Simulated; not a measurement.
Method: DFT PBE, scalar-relativistic, plane waves, PAW. Cutoff 420 eV, Γ-centred meshes of about 0.25 Å⁻¹ or finer for metals and 0.3 Å⁻¹ for insulators (2π included), Gaussian smearing. Collinear spin where magnetic atoms keep a moment.

These are static total energies at zero pressure.

Two relaxed structures of MnSi:

A. (ferromagnetic moments up to 1.2 μB)

Space group Pnma (No. 62). a = 5.607 Å, b = 2.837 Å, c = 6.146 Å, α = 90.00°, β = 90.00°, γ = 90.00°
```json
{"atom": "Mn", "site": "4c", "symmetry": ".m.", "x": "0.5050", "y": "0.2500", "z": "0.3159"}
{"atom": "Si", "site": "4c", "symmetry": ".m.", "x": "0.1792", "y": "0.2500", "z": "0.5543"}
```

B. (ferromagnetic moments up to 1.0 μB)

Space group P2_13 (No. 198). a = 4.518 Å, b = 4.518 Å, c = 4.518 Å, α = 90.00°, β = 90.00°, γ = 90.00°
| atom | site | symmetry | x | y | z |
| --- | --- | --- | --- | --- | --- |
| Mn | 4a | .3. | 0.1364 | 0.1364 | 0.1364 |
| Si | 4a | .3. | 0.8452 | 0.8452 | 0.8452 |

Question: Which would you expect to be lower, and how large is the difference?

Answer: B is lower, by 153 meV/atom. A has the MnP type, space group Pnma (No. 62), 12.2 Å³/atom and no gap on its mesh; B has the FeSi (B20) type, space group P2_13 (No. 198), 11.5 Å³/atom and no gap. Counting Si atoms around Mn (those within 1.25 times the shortest such distance or 1.15 times the sum of covalent radii, 1.27 where that leaves under three), A has Mn 6 and B has Mn 7. A holds Si–Si chains (shortest 2.55 Å); in B the shortest Si–Si distance is 2.79 Å, near bonding range too. The denser one is the lower, and pressure would at first widen the difference. In A, Mn is surrounded by 6 Si at 2.34–2.48 Å, 2 Mn at 2.67 Å and 4 Mn at 2.84–2.92 Å; Si is surrounded by 6 Mn at 2.34–2.48 Å, 2 Si at 2.55 Å and 2 Si at 2.84 Å. In B, Mn is surrounded by 4 Si at 2.28–2.37 Å, 3 Si at 2.53 Å and 6 Mn at 2.77 Å; Si has 4 Mn at 2.28–2.37 Å, 3 Mn at 2.53 Å and 6 Si at 2.79 Å. Both come from trial cells of a structure search. B has the structure into which a cell as deposited in COD relaxes.

The magnetic state reached may not be the lowest. With atoms moved at random, B came back. A had no clear such test and can be a saddle point. Some types were kept out of the candidates beforehand, so the set may lack a known form.

Wall-clock times, where recorded: PBE cell relaxation (3 runs, 8 atoms), 62 s to 3.2 min each on one thread; PBE phonon run, 15 min on 3 threads. They ran on Intel Xeon 6975P-C (Granite Rapids). Launch command of the longest: `dft run input.yaml --threads 3 --pin off --max-ram 7680MiB --backend cpu --events-out ev --progress --plain --runs-dir out`. The times give a sense of scale, and aren't a controlled comparison. The hosts were shared, and the program was a development build.
